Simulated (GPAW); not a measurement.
The system is SrNbO3.

```
Nb Sr O
1.0
     4.06969    0.00000    0.00000
     0.00000    4.06969    0.00000
     0.00000    0.00000    4.06969
Nb Sr O
1 1 3
Direct
  0.00000 0.00000 0.00000
  0.50000 0.50000 0.50000
  0.50000 0.00000 0.00000
  0.00000 0.00000 0.50000
  0.00000 0.50000 0.00000
```

The cell comes from a database or a generator and needn't be the stable form of this composition.

- Program: GPAW 26.7.0
- Task: relaxation of cell and atoms
- Functional: PBEsol
- Dispersion: D3(BJ)
- Potentials or basis: PAW data sets generated in the run's folder for this functional
- Cutoff: 800 eV
- Basis: pw
- k mesh: 6 × 6 × 6
- Occupations: fermi-dirac, width 0.05 eV
- Spin: no spin polarisation

At the start: pressure -10.6 GPa; volume 13.48 Å³/atom.

Problem. How do energy, volume and symmetry change on relaxing?

Solution. Over 4 steps the energy falls by 27.6 meV/atom and the volume is 12.68 Å³/atom (-6.0 %); space group Pm-3m (No. 221, to 0.05 Å).

Step by step:
```csv
step,energy change (eV),largest force (eV/Å),pressure (GPa),volume (Å³)
1,0.0000,0.0000,-10.58,67.40
2,-0.0317,0.0000,-9.42,66.89
3,-0.1372,0.0000,0.83,63.11
4,-0.1380,0.0000,-0.05,63.39
```

Final structure:
```cif
data_structure
_symmetry_space_group_name_H-M 'P 1'
_symmetry_Int_Tables_number 1
_cell_length_a 3.9873
_cell_length_b 3.9873
_cell_length_c 3.9873
_cell_angle_alpha 90.000
_cell_angle_beta 90.000
_cell_angle_gamma 90.000
_cell_volume 63.39
loop_
_atom_site_label
_atom_site_type_symbol
_atom_site_fract_x
_atom_site_fract_y
_atom_site_fract_z
_atom_site_occupancy
Nb1 Nb 0.00000 0.00000 0.00000 1
Sr1 Sr 0.50000 0.50000 0.50000 1
O1 O 0.50000 0.00000 0.00000 1
O2 O 0.00000 0.00000 0.50000 1
O3 O 0.00000 0.50000 0.00000 1
```

Caveat: the real-space grid changes only in steps as the cell moves; an odd number of electrons without spin polarisation forces a metal; a magnetic or distorted state may lie lower; pairwise dispersion overbinds metals, which lowers pressure and volume.

The PBEsol+D3(BJ) cell relaxation behind this (5 atoms in its input) took 4.2 min of wall time on one thread of AMD EPYC 7R43 (Zen 3). The host was shared with other jobs.
